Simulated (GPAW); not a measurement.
Runs of GPAW 26.7.0 on Ti3Sn. It takes space group Fm-3m (No. 225, cubic). The conventional cell has a = 6.610 Å, b = 6.610 Å, c = 6.610 Å, α = 90.00°, β = 90.00°, γ = 90.00°. Sn (site symmetry m-3m) is surrounded by 8 Ti at 2.86 Å. Ti (site symmetry m-3m) is surrounded by 8 Ti at 2.86 Å. Ti (site symmetry -43m) is surrounded by 4 Sn at 2.86 Å and 4 Ti at 2.86 Å. Measurements of this composition are mostly on another form, of space group No. 194.

| level | gap on the mesh (eV) | pressure (GPa) | relaxed volume (Å³/atom) |
| --- | --- | --- | --- |
| PBEsol+D3 | none | -0.1 | (a) |
| PBEsol | none | 0.0 | 17.19 |
| PBEsol+D3(BJ) | none | -0.1 | 16.45 |
| PBEsol+D4 | none | 0.0 | (b) |
| PBEsol+D3(BJ)+ATM | none | -0.1 | 16.58 |

Alike in all rows: task relaxation of cell and atoms; potentials or basis PAW data sets generated in the run's folder for this functional, pw; no spin polarisation; cell relaxed; k mesh 7 × 7 × 7; cutoff (eV) 600; smearing fermi-dirac 0.05 eV.

Question: Fill in the values left out.

Answer: (a) 16.63; (b) 16.98.

Caveats: the real-space grid changes only in steps as the cell moves; pairwise dispersion overbinds metals, which lowers pressure and volume (some runs).

A k mesh can miss the band edges, and the runs leave out spin-orbit coupling on Sn.

A gap of «none» marks a metal or a gap under the smearing width.

Timing: 5 timed runs behind this (inputs of 4 atoms) took 98 s to 2.8 min of wall time each (median 1.7 min), on one thread of AMD EPYC 9R45 (Zen 5). For example: PBEsol cell relaxation, 1.7 min; PBEsol+D3(BJ) cell relaxation, 1.7 min; PBEsol+D3 cell relaxation, 1.7 min; PBEsol+D4 cell relaxation, 2.8 min. This isn't a like-for-like benchmark. The hosts were shared with other jobs, which can slow a run.
